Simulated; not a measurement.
**Be₃Rh: how the energy converges with the cutoff**

Be₃Rh, P1, a = 4.290 Å, b = 4.225 Å, c = 4.288 Å, α, β, γ = 135.2°, 136.2°, 65.1°. The program: PBE, PAW, cutoff varied, Γ-centred 10×10×12 mesh on 4 atoms, Gaussian smearing 0.10 eV; no spin polarisation. Single points at one geometry with displaced atoms, the cutoff alone changed; ΔE is the energy at zero smearing over the run at 600 eV. The runs up to 350 eV lie under the cutoff recommended for these PAW datasets.

| cutoff (eV) | ΔE (meV/atom) |
| --- | --- |
| 200 | 2633.88 |
| 250 | 425.57 |
| 300 | 51.59 |
| 350 | 5.00 |
| 420 | ? |

Task: Assume ΔE falls exponentially with the cutoff, fit y = ln ΔE against x, the cutoff in eV, to the other rows, and predict the missing value.

Result: y = 7.876, 6.053, 3.943, 1.609. Means x = 275.0, y = 4.8703; Σ(Δx)² = 12500, ΣΔxΔy = -522.8; the slope is their ratio. y = 16.37 − 0.04182 x, a factor of ten per 55 eV. At 420 eV this gives ΔE = 0.30 meV/atom. The run gave 0.86, a ratio of 0.35. Between neighbouring rows the decay runs from a factor of ten per 49 eV to one per 92 eV, so one exponential is only a rough guide. The fast fall gives way to a slow tail, so a fit to low cutoffs promises convergence too early.

1 further run of this set didn't finish or converge.

Timing: 6 of the runs behind this (PBE single point; inputs of 4 atoms) took 12 to 44 s of wall time each (median 22 s), on 2 threads (processor not recorded). The program was a development build.
